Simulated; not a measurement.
LaSi2Pt2: what a change of scf.occupations, scf.max_iter does

Level of theory: PBEsol, no spin polarisation, scalar-relativistic; plane waves to 420 eV (PAW set soft_2), k-mesh 8×8×4. These are the settings of the reference run.

Cell:

```xyz
10
Lattice="4.2653 0.0000 0.0000 0.0000 4.2653 0.0000 0.0000 0.0000 9.8315" Properties=species:S:1:pos:R:3 pbc="T T T"
La    0.0000    2.1326    7.3160
La    2.1326    0.0000    2.5155
Si    0.0000    0.0000    4.9158
Si    2.1326    2.1326    4.9158
Si    0.0000    2.1326    1.2845
Si    2.1326    0.0000    8.5470
Pt    0.0000    0.0000    0.0000
Pt    2.1326    2.1326    0.0000
Pt    0.0000    2.1326    3.7317
Pt    2.1326    0.0000    6.0998
```

The reference run of this cell is solved again as a single point with these keys changed:

| key | reference run | changed run |
| --- | --- | --- |
| scf.occupations | {method: gaussian, width: 0.05} | {method: fixed} |
| scf.max_iter | not typed | 60 |

Question: How does the changed run end?

Answer: 

```
                                    quantity  reference run  changed run
energy, changed less reference (meV an atom)              0        107.9
                              pressure (GPa)            0.0          0.3
                        largest force (eV/Å)           0.01         0.67
                        gap on the mesh (eV)           0.00         0.00
```

The energy moves by 108 meV an atom (1.08 eV for the cell). It took 10 iterations from the trained starting density. The change was made on purpose as a fault (fixed occupations whatever the gap); the changed values aren't properties of LaSi2Pt2.

Caveats: a single point, atoms not relaxed again.

Of two timed runs behind this (inputs of 10 atoms), the shorter took 2.2 s of wall time and the longer 14 s, on 8 threads of AMD EPYC 9R45 (Zen 5). For example: PBEsol cell relaxation, 14 s. Launch command: `dft run input.yaml --threads 8 --pin off --max-ram 14336MiB --backend cpu --events-out ev --progress --plain --runs-dir out`. The hosts were shared, and the program was a development build.
